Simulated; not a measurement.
## TaN: from pressures at one cell to lattice constants

```
Ta N
1.0
     2.93800    0.00000    0.00000
    -1.46900    2.54438    0.00000
     0.00000    0.00000    2.88300
Ta N
1 1
Direct
  0.33333 0.66667 0.50000
  0.00000 0.00000 0.00000
```

The cell is COD entry 1538016, as deposited and not checked against the literature; nothing was relaxed.

Spin–orbit coupling is left out, though it moves levels of the heavy atoms by tenths of an eV or more.

All-electron LAPW, scalar-relativistic.

The runs use a Γ-centred 12×12×10 k mesh, Fermi–Dirac smearing of 0.02 eV, basis error target 0.25 meV/atom, no spin polarisation.

With PBE, a Birch–Murnaghan fit over five volumes gives V0 = 10.93 Å³/atom, B0 = 334.7 GPa and B0′ = 4.30. At the listed cell (10.78 Å³/atom) the functionals give these pressures:

```json
{"functional": "PBE", "P (GPa)": "4.84"}
{"functional": "LDA", "P (GPa)": "-11.51"}
{"functional": "PBEsol", "P (GPa)": "-4.78"}
{"functional": "r²SCAN", "P (GPa)": "-0.15"}
```

(1) Taking the stiffness at this cell, B = B0 + B0′P = 355.5 GPa, to hold for all functionals, estimate each one's zero-pressure volume for this shape.

(2) A second PBEsol run at V/V(cell) = 1.04 gives -16.99 GPa. Use both PBEsol points to improve its estimate.

## Answers

(1) Murnaghan's form from the cell, V0 = V (1 − B0′P/B)^(−1/B0′), gives LDA 10.45, PBEsol 10.64, r²SCAN 10.77 Å³/atom, against 10.93 for PBE; in length, LDA -1.5 %, PBEsol -0.9 %, r²SCAN -0.5 % from PBE. Each functional's own stiffness differs, by 20 to 30 % at times, and the shifts of volume are uncertain by as much.

(2) The mean modulus over that step is −ΔP/Δln V = 311 GPa. A Murnaghan curve with the same B0′ through both points has B0 = 359 GPa and V0 = 10.63 Å³/atom, which confirms the first estimate of 10.64.

Run times: 9 timed runs behind this (inputs of 2 atoms) took 27 to 70 s of wall time each (median 33 s), on one thread (processor not recorded). The program was a development build.
